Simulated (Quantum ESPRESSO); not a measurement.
# ZrC (Fm-3m) in Quantum ESPRESSO: notebook, part 2 of 2

Quantum ESPRESSO 7.5. Earlier steps stand in the parts before.

## Step 4: Phonons, PBEsol

The input, pw.in:

```
&CONTROL
  calculation = 'scf'
  prefix = 'pwscf'
  outdir = './tmp'
  pseudo_dir = './pseudo'
  tprnfor = .true.
  tstress = .true.
  disk_io = 'low'
/
&SYSTEM
  ibrav = 0
  nat = 2
  ntyp = 2
  ecutwfc = 45
  ecutrho = 360
  nbnd = 14
  occupations = 'smearing'
  smearing = 'mv'
  degauss = 0.01469973
/
&ELECTRONS
  conv_thr = 4d-10
  electron_maxstep = 120
  mixing_beta = 0.5
/
ATOMIC_SPECIES
Zr    91.2240 zr_pbesol_v1.uspp.F.UPF
C     12.0110 c_pbesol_v1.2.uspp.F.UPF
CELL_PARAMETERS bohr
   0.0000000000    4.4692022847    4.4692022847
   4.4692022847    0.0000000000    4.4692022847
   4.4692022847    4.4692022847    0.0000000000
ATOMIC_POSITIONS bohr
Zr     4.4692022847    4.4692022847    4.4692022847
C      0.0000000000    0.0000000000    0.0000000000
K_POINTS automatic
10 10 10 0 0 0
```

The input, relax.in:

```
&CONTROL
  calculation = 'vc-relax'
  prefix = 'pwscf'
  outdir = './tmp'
  pseudo_dir = './pseudo'
  tprnfor = .true.
  tstress = .true.
  disk_io = 'low'
  nstep = 40
  forc_conv_thr = 0.0001
  etot_conv_thr = 1d-06
/
&SYSTEM
  ibrav = 0
  nat = 2
  ntyp = 2
  ecutwfc = 45
  ecutrho = 360
  nbnd = 14
  occupations = 'smearing'
  smearing = 'mv'
  degauss = 0.01469973
/
&ELECTRONS
  conv_thr = 4d-10
  electron_maxstep = 120
  mixing_beta = 0.5
/
&IONS
  ion_dynamics = 'bfgs'
/
&CELL
  cell_dynamics = 'bfgs'
  press = 0
  press_conv_thr = 0.2
/
ATOMIC_SPECIES
Zr    91.2240 zr_pbesol_v1.uspp.F.UPF
C     12.0110 c_pbesol_v1.2.uspp.F.UPF
CELL_PARAMETERS bohr
   0.0000000000    4.4692022847    4.4692022847
   4.4692022847    0.0000000000    4.4692022847
   4.4692022847    4.4692022847    0.0000000000
ATOMIC_POSITIONS bohr
Zr     4.4692022847    4.4692022847    4.4692022847
C      0.0000000000    0.0000000000    0.0000000000
K_POINTS automatic
10 10 10 0 0 0
```

The input, scf2.in:

```
&CONTROL
  calculation = 'scf'
  prefix = 'pwscf'
  outdir = './tmp'
  pseudo_dir = './pseudo'
  tprnfor = .true.
  tstress = .true.
  disk_io = 'low'
/
&SYSTEM
  ibrav = 0
  nat = 2
  ntyp = 2
  ecutwfc = 45
  ecutrho = 360
  nbnd = 14
  occupations = 'smearing'
  smearing = 'mv'
  degauss = 0.01469973
/
&ELECTRONS
  conv_thr = 1d-13
  electron_maxstep = 120
  mixing_beta = 0.5
  startingpot = 'file'
  startingwfc = 'file'
/
ATOMIC_SPECIES
Zr    91.2240 zr_pbesol_v1.uspp.F.UPF
C     12.0110 c_pbesol_v1.2.uspp.F.UPF
CELL_PARAMETERS bohr
   0.0000000000    4.4107075587    4.4107075587
   4.4107075587    0.0000000000    4.4107075587
   4.4107075587    4.4107075587    0.0000000000
ATOMIC_POSITIONS bohr
Zr     4.4107075587    4.4107075587    4.4107075587
C      0.0000000000    0.0000000000    0.0000000000
K_POINTS automatic
10 10 10 0 0 0
```

The input, ph.in:

```
phonons of ZrC
&INPUTPH
  prefix = 'pwscf'
  outdir = './tmp'
  tr2_ph = 1d-18
  fildyn = 'dyn'
  niter_ph = 90
  alpha_mix(1) = 0.4
/
0.0000000000 0.0000000000 0.0000000000
```

The input, dynmat.in:

```
&INPUT
  fildyn = 'dyn'
  asr = 'crystal'
  filout = 'dynmat.disp'
  fileig = 'dynmat.eig'
/
```

Potentials or basis: GBRV 1.5 PBEsol.

Run with:

```bash
OMP_NUM_THREADS=1 mpirun -n 4 pw.x -nk 4 -in pw.in > pw.out
OMP_NUM_THREADS=1 mpirun -n 4 pw.x -nk 4 -in relax.in > relax.out
OMP_NUM_THREADS=1 mpirun -n 4 pw.x -nk 4 -in scf2.in > scf2.out
OMP_NUM_THREADS=1 mpirun -n 4 ph.x -nk 4 -in ph.in > ph.out
OMP_NUM_THREADS=1 mpirun -n 1 dynmat.x -in dynmat.in > dynmat.out
```

pw.out:

```text
This program is part of the open-source Quantum ESPRESSO suite
     for quantum simulation of materials; please cite
[... 6 lines left out ...]
     using ibrav=0 with symmetry is DISCOURAGED, use correct ibrav instead

     K-points division:     npool     =       4
     Subspace diagonalization in iterative solution of the eigenvalue problem:
     a serial algorithm will be used

     G-vector sticks info
     --------------------
     sticks:   dense  smooth     PW     G-vecs:    dense   smooth      PW
     Sum        1003     499    163                20539     7391    1363

     Using Slab Decomposition

     bravais-lattice index     =            0
     lattice parameter (alat)  =       6.3204  a.u.
     unit-cell volume          =     178.5336 (a.u.)^3
     number of atoms/cell      =            2
[... 375 lines left out ...]
    14.6175  18.9333  20.1108  20.1108  22.3855  24.6670

          k = 0.2828 0.1414 0.0000 (   913 PWs)   bands (ev):

   -33.4404 -11.6043 -11.3689 -11.2936   4.5503  11.6390  13.2269  13.2868
    15.7100  18.0334  18.2382  19.1882  21.5336  24.3761

          k = 0.3536 0.2121-0.0707 (   907 PWs)   bands (ev):
[... 71 lines left out ...]
   -33.3657 -11.7945 -11.6631 -11.5318   5.1550  12.1731  12.2485  12.2501
    16.9372  18.6015  20.1194  21.0394  21.8264  27.3155

     the Fermi energy is    14.5771 ev

!    total energy              =    -110.74037542 Ry
     estimated scf accuracy    <          1.4E-11 Ry
     smearing contrib. (-TS)   =       0.00001003 Ry
     internal energy E=F+TS    =    -110.74038545 Ry

     The total energy is F=E-TS. E is the sum of the following terms:
     one-electron contribution =      -8.33535616 Ry
     hartree contribution      =      12.62364754 Ry
     xc contribution           =     -21.25441519 Ry
     ewald contribution        =     -93.77426165 Ry

     convergence has been achieved in  11 iterations

     negative rho (up, down):  6.238E-02 0.000E+00

     Forces acting on atoms (cartesian axes, Ry/au):

     atom    1 type  1   force =     0.00000000    0.00000000   -0.00000000
     atom    2 type  2   force =    -0.00000000    0.00000000    0.00000000

     Total force =     0.000000     Total SCF correction =     0.000000

     Computing stress (Cartesian axis) and pressure

     negative rho (up, down):  6.238E-02 0.000E+00
          total   stress  (Ry/bohr**3)                   (kbar)     P=      -86.11
  -0.00058540   0.00000000   0.00000000          -86.11        0.00        0.00
   0.00000000  -0.00058540   0.00000000            0.00      -86.11        0.00
   0.00000000   0.00000000  -0.00058540            0.00        0.00      -86.11

=------------------------------------------------------------------------------=
   JOB DONE.
=------------------------------------------------------------------------------=
```

Hardware: 4 MPI ranks of Arm Neoverse V1, shared host.

What came out:

```
Free energy                            : -1506.7276 eV
Relaxed volume                         : 12.72 Å³/atom
Relaxed cell                           : a = 3.301 Å, b = 3.301 Å, c = 3.301 Å, α = 60.00°, β = 60.00°, γ = 60.00°
Space group after relaxing (to 0.05 Å) : Fm-3m (No. 225)
Pressure after relaxing                : 0.0 GPa
Band gap on the k mesh                 : none (metal or under the smearing width)
Highest phonon frequency at Γ          : 450 cm⁻¹
```

The path:
| step | energy change (eV) | largest force (eV/Å) | pressure (GPa) | volume (Å³) |
| --- | --- | --- | --- | --- |
| 1 | 0.0000 | 0.0000 | -8.61 | 26.46 |
| 2 | -0.0281 | 0.0000 | 1.12 | 25.31 |
| 3 | -0.0285 | 0.0000 | -0.07 | 25.44 |
| 4 | -0.0285 | 0.0000 | 0.00 | 25.43 |

Final structure:
```yaml
crystal:
  lattice:
    - [0.00000, 2.33405, 2.33405]
    - [2.33405, 0.00000, 2.33405]
    - [2.33405, 2.33405, 0.00000]
  atoms:
    - { symbol: Zr, position: [0.50000, 0.50000, 0.50000] }
    - { symbol: C, position: [0.00000, 0.00000, 0.00000] }
```

Levels at points of the mesh, in eV from the Fermi level:
```tsv
k point	band 4	band 5	band 6	band 7	band 8	band 9	band 10	band 11	band 12	band 13
(0.00, 0.00, 0.00)	-25.64	-11.36	0.95	0.95	0.95	1.06	1.06	1.06	2.86	2.86
(0.00, 0.00, -0.50)	-25.73	-8.13	-5.42	-3.02	-3.02	4.61	4.61	5.46	6.56	10.42
(0.00, -0.50, -0.50)	-25.95	-10.19	-2.04	-1.89	0.08	0.08	4.57	5.82	5.82	8.30
```

Phonon frequencies in cm⁻¹ (negative: imaginary):
| q point | frequencies |
| --- | --- |
| (0.000, 0.000, 0.000) | -4 -4 -4 450 450 450 |

Optical modes at Γ, degenerate ones joined:
```csv
cm⁻¹,components,symmetry,active in
450,3,T1u,IR
```

## Step 5: Phonons, WC

pw.in: that of step 4 with these lines changed.

```diff
@@ -16,2 +16,3 @@
   nbnd = 14
+  input_dft = 'wc'
   occupations = 'smearing'
@@ -26,4 +27,4 @@
 ATOMIC_SPECIES
-Zr    91.2240 zr_pbesol_v1.uspp.F.UPF
-C     12.0110 c_pbesol_v1.2.uspp.F.UPF
+Zr    91.2240 zr_pbe_v1.uspp.F.UPF
+C     12.0110 c_pbe_v1.2.uspp.F.UPF
 CELL_PARAMETERS bohr
```

relax.in: that of step 4 with these lines changed.

```diff
@@ -19,2 +19,3 @@
   nbnd = 14
+  input_dft = 'wc'
   occupations = 'smearing'
@@ -37,4 +38,4 @@
 ATOMIC_SPECIES
-Zr    91.2240 zr_pbesol_v1.uspp.F.UPF
-C     12.0110 c_pbesol_v1.2.uspp.F.UPF
+Zr    91.2240 zr_pbe_v1.uspp.F.UPF
+C     12.0110 c_pbe_v1.2.uspp.F.UPF
 CELL_PARAMETERS bohr
```

The input, scf2.in:

```
&CONTROL
  calculation = 'scf'
  prefix = 'pwscf'
  outdir = './tmp'
  pseudo_dir = './pseudo'
  tprnfor = .true.
  tstress = .true.
  disk_io = 'low'
/
&SYSTEM
  ibrav = 0
  nat = 2
  ntyp = 2
  ecutwfc = 45
  ecutrho = 360
  nbnd = 14
  input_dft = 'wc'
  occupations = 'smearing'
  smearing = 'mv'
  degauss = 0.01469973
/
&ELECTRONS
  conv_thr = 1d-13
  electron_maxstep = 120
  mixing_beta = 0.5
  startingpot = 'file'
  startingwfc = 'file'
/
ATOMIC_SPECIES
Zr    91.2240 zr_pbe_v1.uspp.F.UPF
C     12.0110 c_pbe_v1.2.uspp.F.UPF
CELL_PARAMETERS bohr
   0.0000000000    4.4196165462    4.4196165462
   4.4196165462    0.0000000000    4.4196165462
   4.4196165462    4.4196165462    0.0000000000
ATOMIC_POSITIONS bohr
Zr     4.4196165462    4.4196165462    4.4196165462
C      0.0000000000    0.0000000000    0.0000000000
K_POINTS automatic
10 10 10 0 0 0
```

ph.in is that of step 4.

dynmat.in is that of step 4.

Potentials or basis: GBRV 1.5 PBE.

Run with:

```bash
OMP_NUM_THREADS=1 mpirun -n 4 pw.x -nk 4 -in pw.in > pw.out
OMP_NUM_THREADS=1 mpirun -n 4 pw.x -nk 4 -in relax.in > relax.out
OMP_NUM_THREADS=1 mpirun -n 4 pw.x -nk 4 -in scf2.in > scf2.out
OMP_NUM_THREADS=1 mpirun -n 4 ph.x -nk 4 -in ph.in > ph.out
OMP_NUM_THREADS=1 mpirun -n 1 dynmat.x -in dynmat.in > dynmat.out
```

pw.out:

```text
This program is part of the open-source Quantum ESPRESSO suite
     for quantum simulation of materials; please cite
         "P. Giannozzi et al., J. Phys.:Condens. Matter 21 395502 (2009);
         "P. Giannozzi et al., J. Phys.:Condens. Matter 29 465901 (2017);
         "P. Giannozzi et al., J. Chem. Phys. 152 154105 (2020);
     in publications or presentations arising from this work. More details at

     IMPORTANT: XC functional enforced from input :
     Exchange-correlation= WC
                           (   1   4  11   4   0   0   0)
     Any further DFT definition will be discarded
     Please, verify this is what you really want

     Message from routine setup:
     using ibrav=0 with symmetry is DISCOURAGED, use correct ibrav instead

     K-points division:     npool     =       4
     Subspace diagonalization in iterative solution of the eigenvalue problem:
     a serial algorithm will be used

     G-vector sticks info
     --------------------
     sticks:   dense  smooth     PW     G-vecs:    dense   smooth      PW
[... 381 lines left out ...]
          k = 0.3536 0.2121-0.0707 (   907 PWs)   bands (ev):
[... 71 lines left out ...]
   -33.3190 -11.7545 -11.6227 -11.4912   5.1493  12.1985  12.2862  12.2889
    16.9613  18.6213  20.1331  21.0582  21.8410  27.3473

     the Fermi energy is    14.6027 ev

!    total energy              =    -110.69247963 Ry
     estimated scf accuracy    <          3.7E-10 Ry
     smearing contrib. (-TS)   =       0.00001200 Ry
     internal energy E=F+TS    =    -110.69249163 Ry

     The total energy is F=E-TS. E is the sum of the following terms:
     one-electron contribution =      -8.21208212 Ry
     hartree contribution      =      12.60239873 Ry
     xc contribution           =     -21.30854659 Ry
     ewald contribution        =     -93.77426165 Ry

     convergence has been achieved in  10 iterations

     negative rho (up, down):  6.221E-02 0.000E+00

     Forces acting on atoms (cartesian axes, Ry/au):

     atom    1 type  1   force =    -0.00000000    0.00000000    0.00000000
     atom    2 type  2   force =     0.00000000    0.00000000   -0.00000000

     Total force =     0.000000     Total SCF correction =     0.000000

     Computing stress (Cartesian axis) and pressure

     negative rho (up, down):  6.221E-02 0.000E+00
          total   stress  (Ry/bohr**3)                   (kbar)     P=      -73.31
  -0.00049833  -0.00000000  -0.00000000          -73.31       -0.00       -0.00
  -0.00000000  -0.00049833  -0.00000000           -0.00      -73.31       -0.00
  -0.00000000   0.00000000  -0.00049833           -0.00        0.00      -73.31

=------------------------------------------------------------------------------=
   JOB DONE.
=------------------------------------------------------------------------------=
```

scf2.out:

```text
This program is part of the open-source Quantum ESPRESSO suite
     for quantum simulation of materials; please cite
         "P. Giannozzi et al., J. Phys.:Condens. Matter 21 395502 (2009);
         "P. Giannozzi et al., J. Phys.:Condens. Matter 29 465901 (2017);
         "P. Giannozzi et al., J. Chem. Phys. 152 154105 (2020);
[... 444 lines left out ...]
   0.00000000  -0.00000091   0.00000000            0.00       -0.13        0.00
   0.00000000   0.00000000  -0.00000091            0.00        0.00       -0.13

=------------------------------------------------------------------------------=
   JOB DONE.
=------------------------------------------------------------------------------=
```

What came out:

| Property | Result |
| --- | --- |
| Free energy | -1506.0680 eV |
| Relaxed volume | 12.79 Å³/atom |
| Relaxed cell | a = 3.308 Å, b = 3.308 Å, c = 3.308 Å, α = 60.00°, β = 60.00°, γ = 60.00° |
| Space group after relaxing (to 0.05 Å) | Fm-3m (No. 225) |
| Pressure after relaxing | 0.0 GPa |
| Band gap on the k mesh | none (metal or under the smearing width) |
| Highest phonon frequency at Γ | 445 cm⁻¹ |

The path:
```tsv
step	energy change (eV)	largest force (eV/Å)	pressure (GPa)	volume (Å³)
1	0.0000	0.0000	-7.33	26.46
2	-0.0202	0.0000	0.98	25.48
3	-0.0205	0.0000	-0.05	25.59
4	-0.0205	0.0000	0.00	25.59
```

Final structure:
```xyz
2
Lattice="0.0000 2.3388 2.3388 2.3388 0.0000 2.3388 2.3388 2.3388 0.0000" Properties=species:S:1:pos:R:3 pbc="T T T"
Zr    2.3388    2.3388    2.3388
C     0.0000    0.0000    0.0000
```

Levels at points of the mesh, in eV from the Fermi level:
| k point | band 5 | band 6 | band 7 | band 8 | band 9 | band 10 | band 11 | band 12 |
| --- | --- | --- | --- | --- | --- | --- | --- | --- |
| (0.00, 0.00, 0.00) | -11.35 | 0.94 | 0.94 | 0.94 | 1.05 | 1.05 | 1.05 | 2.84 |
| (0.00, 0.00, -0.50) | -8.17 | -5.39 | -3.00 | -3.00 | 4.56 | 4.56 | 5.41 | 6.56 |
| (0.00, -0.50, -0.50) | -10.19 | -2.03 | -1.86 | 0.08 | 0.08 | 4.53 | 5.76 | 5.76 |

Phonon frequencies in cm⁻¹ (negative: imaginary):
| q point | frequencies |
| --- | --- |
| (0.000, 0.000, 0.000) | 1 1 1 445 445 445 |

Optical modes at Γ, degenerate ones joined:
| cm⁻¹ | components | symmetry | active in |
| --- | --- | --- | --- |
| 445 | 3 | T1u | IR |

Caveat: the potentials were made for another functional, which shifts forces and pressure.

## Step 6: Overview

```csv
level,potentials or basis,form of the LDA correlation,gap on the mesh (eV),pressure (GPa)
LDA,GBRV 1.5 LDA,PZ81,none,0.0
PBE,GBRV 1.5 PBE,-,none,0.0
PBEsol,GBRV 1.5 PBEsol,-,none,0.0
WC,GBRV 1.5 PBE,-,none,0.0
```

Alike in all rows: task phonons; no spin polarisation; cell relaxed; k mesh 10 × 10 × 10; cutoff (eV) 612; smearing cold 0.2 eV.

Caveats: the potentials were made for another functional, which shifts forces and pressure (some runs).

Absolute energies hang on the potentials; compare differences alone.
